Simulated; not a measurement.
**YCu₅, a database entry at a rescaled volume**

```
Cu Y
1.0
     2.52871    4.37986    0.00000
    -2.52871    4.37986    0.00000
     0.00000    0.00000    4.17765
Cu Y
5 1
Direct
  0.33330 0.33340 0.00000
  0.66660 0.66670 0.00000
  0.50000 0.50000 0.50000
  0.50000 0.00000 0.50000
  0.00000 0.50000 0.50000
  0.00000 0.00000 0.00000
```

The numbers come from plane-wave PAW DFT: PBE, no spin polarisation, 420 eV, 6×6×6 Γ-centred k points, tetrahedron occupations. Nothing was relaxed.

(1) Is the cell too large or too small?

(2) Is there a gap?

(3) Is it stable against the elements?

(4) Describe some of the short contacts.

(5) Which element gives electrons and which takes them?

Origin: a database entry at a rescaled volume. Caveats: empty levels are not fully converged; forces and stress under tetrahedra may miss the slope of the energy.

Results:

(1) The pressure is -2.6 GPa (compression positive), so with the atoms held at these fractions the cell would first shrink. The principal stresses -3.7, -2.1, -2.1 GPa differ, so its shape would change too.

(2) It is a metal, with about 3.7 states/eV a cell as the mean within 0.25 eV of the Fermi level, mostly Y d (34 %), Cu d (24 %) and Cu s (22 %).

(3) -0.19 eV an atom against the elements' usual phases (free molecules for gases, crystals otherwise, with no correction for O₂ or N₂), so it is bound against them; other compounds may still compete. Relaxing would lower it.

(4) Cu–Cu at 2.53 Å: least valence density 0.28 e/Å³ and ELF 0.23 there. Cu–Y at 2.92 Å: least valence density 0.17 e/Å³ and ELF 0.15 there. Both are smooth PAW fields, read partly inside the augmentation spheres.

(5) Bader charges in e: Y +1.65, Cu -0.38 to -0.29. In the mean Y gives up most and Cu takes most.

Run time: the run behind this (6 atoms in its input) took 29 s (wall time) on one thread (processor not recorded). The program was a development build.
